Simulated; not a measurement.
BaC2:

```
Ba C
1.0
    -2.20352    2.20352    3.63449
     2.20352   -2.20352    3.63449
     2.20352    2.20352   -3.63449
Ba C
1 2
Cartesian
  0.0000 0.0000 0.0000
  0.0000 0.0000 3.0020
  0.0000 0.0000 4.2670
```

The cell comes from a database or a generator and needn't be the stable form of this composition.

Base run:

```yaml
Program: an electronic-structure code
Functional: LDA
Potentials_or_basis: built-in PAW
Cutoff: 420 eV
Density_cutoff: 1680 eV
k_mesh: 8 × 8 × 8
Occupations: fixed
Spin: no spin polarisation
```

Its results: band gap on the k mesh 1.50 eV, indirect (least direct gap 2.20 eV); pressure -4.2 GPa; largest force 0.595 eV/Å.

Q: The run is repeated on the same cell with these changes: functional from LDA to r2SCAN; cutoff from 420 eV to 500 eV; density cutoff from 1680 eV to 2000 eV; level from lda to r2scan. What comes out?

A: Band gap on the k mesh 1.97 eV, indirect (least direct gap 2.63 eV); pressure -1.3 GPa; largest force 0.719 eV/Å.

Caveats: spin-orbit coupling is left out, which moves the levels of the heavy elements; the PAW data sets come from PBE, with cores solved anew for the run's functional, which leaves a small shift of forces and pressure.

Not every run made on this cell is shown here.

Wall times with 3 atoms in the input: LDA band structure, 1.6 s; r2SCAN band structure, 3.6 s. They ran on 2 threads of AMD EPYC 7R13 (Zen 3). Launch command: `dft run input.yaml --threads 2 --pin off --max-ram 29491MiB --backend cpu --events-out ev --progress --plain --runs-dir out`. Each time covers all that its run computed. The hosts were shared, so the times are rough. The program was a development build.
